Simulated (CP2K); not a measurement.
Runs of CP2K 2026.2 on TaRu. It takes space group Cmmm (No. 65, orthorhombic). The conventional cell has a = 3.308 Å, b = 4.683 Å, c = 4.162 Å, α = 90.00°, β = 90.00°, γ = 90.00°. Around Ta (site symmetry mmm) lie 4 Ru at 2.66 Å and 4 Ta at 2.87 Å. Around Ru (site symmetry mmm) lie 4 Ta at 2.66 Å and 4 Ru at 2.87 Å. The cell comes from a database or a generator and needn't be the stable form of this composition.

```csv
task,level,potentials or basis,cell,smearing,EPS_DEFAULT,NGRIDS,points a segment of the path (NPOINTS),bands added on the path,gap on the mesh (eV),pressure (GPa)
band structure,LDA,"GTH_POTENTIALS Ta GTH-PADE-q13, Ru GTH-PADE-q16; TZVP-MOLOPT-PBE-GTH basis",as given,fermi-dirac 0.05 eV,1.0E-9,4,6,2,none,-14.9
single point,PBEsol,"POTENTIAL_UZH Ta GTH-PBE-q13, Ru GTH-PBE-q16; TZVP-MOLOPT-PBE-GTH basis",as given,fermi-dirac 0.05 eV,1.0E-10,4,-,-,none,(a)
single point,PBEsol,"POTENTIAL_UZH Ta GTH-PBE-q13, Ru GTH-PBE-q16; TZVP-MOLOPT-PBE-GTH basis","atoms moved at random, drawn with an rms of 0.05 Å",fermi-dirac 0.05 eV,1.0E-10,4,-,-,none,-7.6
band structure,PBEsol,"POTENTIAL_UZH Ta GTH-PBE-q13, Ru GTH-PBE-q16; TZVP-MOLOPT-PBE-GTH basis",as given,fermi-dirac 0.0259 eV,1.0E-10,5,6,4,none,-8.1
```

Alike in all rows: no spin polarisation; k mesh 10 × 10 × 7.

**Question.** Fill in the values left out.

**Answer.** (a) -8.0.

Caveats: the basis of atomic orbitals isn't converged, which shifts pressures, moduli and gaps; the potentials were made for another functional, which shifts forces and pressure (some runs); spin-orbit coupling is left out, which moves the levels of the heavy elements (some runs).

A k mesh can miss the band edges, and the runs leave out spin-orbit coupling on Ru, Ta.

A gap of «none» marks a metal or a gap under the smearing width.

Wall-clock times with 2 atoms in the input: LDA band structure, 2.2 min; PBEsol band structure, 2.4 min; PBEsol single point (2 runs), 2.5 to 3.3 min each. They ran on one thread of Arm Neoverse V1. Launch command of the longest: `OMP_NUM_THREADS=1 cp2k.psmp -i taru_scf.inp -o taru_scf.out`. Each time covers all that its run computed. The hosts were shared, so the times are rough.
